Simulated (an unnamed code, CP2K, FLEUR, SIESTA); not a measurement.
# CdSe: programs and potentials compared

```
Cd Se
1.0
     4.30000    0.00000    0.00000
    -2.15000    3.72391    0.00000
     0.00000    0.00000    7.02000
Cd Se
2 2
Direct
  0.66667 0.33333 0.50000
  0.33333 0.66667 0.00000
  0.66667 0.33333 0.88500
  0.33333 0.66667 0.38500
```

Alike in all runs: task band structure; functional LDA; k mesh 7 × 7 × 4; occupations fermi-dirac, width 0.05 eV; no spin polarisation; no spin-orbit coupling. LDA stands for any of its common fits. Pressure is positive in compression and, in plane waves, holds the error of the finite cutoff. Gaps are the smaller of the mesh's and the band path's.

```
                                                                                   program and potentials  plane-wave cutoff (eV)                                                  notes  band gap (eV)  pressure (GPa)  largest force (eV/Å)
                                                                               FLEUR, all-electron, FLAPW                       -                                                      -           0.43               -                     -
                          CP2K, GTH_POTENTIALS Cd GTH-PADE-q12, Se GTH-PADE-q6; TZVP-MOLOPT-PBE-GTH basis                       -   atomic basis; 9 valence electrons an atom on average           0.43           -1.28                 0.280
SIESTA, files PseudoDojo sr-lda-0.4.1-standard, DZP (energy shift 0.003 Ry; two zetas on semicore shells)                       -  atomic basis; 18 valence electrons an atom on average           0.66           -1.55                 0.297
                                                          unnamed, all-electron LAPW, scalar-relativistic                       -                                                      -           0.43           -1.78                 0.254
```

Force on atom 3 (Se), eV/Å:

```
                                                                                   program and potentials      x      y       z
                          CP2K, GTH_POTENTIALS Cd GTH-PADE-q12, Se GTH-PADE-q6; TZVP-MOLOPT-PBE-GTH basis  0.000  0.000  -0.280
SIESTA, files PseudoDojo sr-lda-0.4.1-standard, DZP (energy shift 0.003 Ry; two zetas on semicore shells)  0.000  0.000  -0.296
                                                          unnamed, all-electron LAPW, scalar-relativistic  0.000  0.000  -0.254
```

The band gap spans 0.43 (unnamed code, all-electron LAPW, scalar-relativistic) to 0.66 eV (SIESTA, files PseudoDojo sr-lda-0.4.1-standard, DZP (energy shift 0.003 Ry; two zetas on semicore shells)), with all-electron results at 0.43. The pressure spans -1.78 (unnamed code, all-electron LAPW, scalar-relativistic) to -1.28 GPa (CP2K, GTH_POTENTIALS Cd GTH-PADE-q12, Se GTH-PADE-q6; TZVP-MOLOPT-PBE-GTH basis), with all-electron results at -1.78. Spin-orbit coupling, left out here, moves the band edges of heavy atoms. The paths' points differ, which is worth about 0.01 eV. Rows in atomic bases carry the error of their basis and grid, which can be large.

Differences between rows come from potentials, basis sets and numerical settings, since the functional is the same but for its coding. Runs on potential files found faulty are left out.

The two all-electron gaps agree at 0.43 eV, well below the known gap of wurtzite CdSe. This is mainly a limit of LDA, whose Kohn-Sham gap lacks the derivative discontinuity. Cd 4d states placed too shallow also push up the Se 4p valence-band top through p-d repulsion. The larger SIESTA gap of 0.66 eV probably reflects a compact basis that describes the delocalised, s-like conduction-band minimum less well than the valence band, though the potential may contribute. It is therefore no sign of a better description of CdSe.

The negative pressures show that the cell would contract, as expected from LDA overbinding near the experimental volume. The force on Se points towards its axial Cd neighbour in all three rows that report it. That bond is longer than the other three in the input structure, so the force would make the tetrahedron more regular. The agreement in direction supports an internal coordinate away from its LDA equilibrium at this cell shape, but doesn't fix the relaxed value.

Wall times with 4 atoms in the input: LDA band structure in the unnamed code, 50 s on 2 threads. The hosts were shared, and the unnamed code was a development build.
